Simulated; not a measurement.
From input file to script: BaO, space group P6_3/mmc.

```yaml
crystal:
  lattice:
    - [3.81863, 0.0, 0.0]
    - [-1.90932, 3.30703, 0.0]
    - [0.0, 0.0, 6.6542]
  atoms:
    - { symbol: Ba, position: [0.3333333333333333, 0.6666666666666666, 0.25] }
    - { symbol: Ba, position: [0.6666666666666666, 0.3333333333333333, 0.75] }
    - { symbol: O, position: [0.0, 0.0, 0.5] }
    - { symbol: O, position: [0.0, 0.0, 0.0] }
kpoints:
  mp_grid:
    grid: [5, 5, 3]
hamiltonian:
  xc: lda
scf:
  convergence:
    dr2_threshold: 1.0e-07
  occupations:
    method: fixed
output:
  wannier:
    kmesh: [4, 4, 2]
    projections:
      - { species: O, l: p }
    minimise: true
```

`bao.py`
```python
from dataclasses import dataclass
from pathlib import Path
import warnings

import dft as az
from ase import Atoms
import tomllib


@dataclass
class RunConfig:
    xc: str = "lda"
    kmesh: tuple[int, ...] = (5, 5, 3)
    scf_tol: float = 1e-07
    smearing: str = "fixed"


settings = RunConfig()


def main() -> None:
    warnings.simplefilter("ignore", az.DeckWarning)

    atoms = Atoms(
        ["Ba", "Ba", "O", "O"],
        scaled_positions=[
            (1 / 3, 2 / 3, 0.25),
            (2 / 3, 1 / 3, 0.75),
            (0.0, 0.0, 0.5),
            (0.0, 0.0, 0.0),
        ],
        cell=[
            (3.81863, 0.0, 0.0),
            (-1.90932, 3.30703, 0.0),
            (0.0, 0.0, 6.6542),
        ],
        pbc=True,
    )
    bao = az.Crystal.from_ase(atoms)

    job = (
        bao.calculation()
        .functional(settings.xc)
        .kpoints(mesh=settings.kmesh)
        .scf(tolerance=settings.scf_tol)
        .occupations(settings.smearing)
        .wannier(mesh=(4, 4, 2), projections=[az.TrialShell("O", "p")], minimise=True)
    )
    res = job.run(threads=1, pin="off", runs_dir="w90")
    spreads = tomllib.loads(Path(res.output_folder, "results", "wannier.spreads.toml").read_text())
    print("converged:", spreads["converged"], "in", spreads["n_iter"], "steps; least projectability", round(spreads["least_projectability"], 3))
    print("invariant, diagonal, off-diagonal spread (A^2):", *(round(spreads[k], 4) for k in ("omega_i_ang2", "omega_d_ang2", "omega_od_ang2")))
    for function in spreads["wannier"]:
        print("centre", [round(v, 3) for v in function["r"]], "spread", round(function["spread"], 4))


if __name__ == "__main__":
    main()
```

Running `python bao.py` prints:
```text
converged: True in 24 steps; least projectability 0.855
invariant, diagonal, off-diagonal spread (A^2): 9.8524 0.0 0.0597
centre [-0.0, 0.0, -0.0] spread 1.652
centre [0.0, -0.0, 0.0] spread 1.652
centre [-0.0, 0.0, 3.327] spread 1.652
centre [-0.0, -0.0, 3.327] spread 1.652
centre [0.0, -0.0, 3.327] spread 1.652
centre [-0.0, -0.0, -0.0] spread 1.652
```

This cell is a computed structure, which may not be the phase found in nature. Run time: 3.2 s on 1 thread of Arm Neoverse V1, on a shared host, peak memory 0.36 GiB.

(Lines on the test bed's own set-up are left out of the output.)
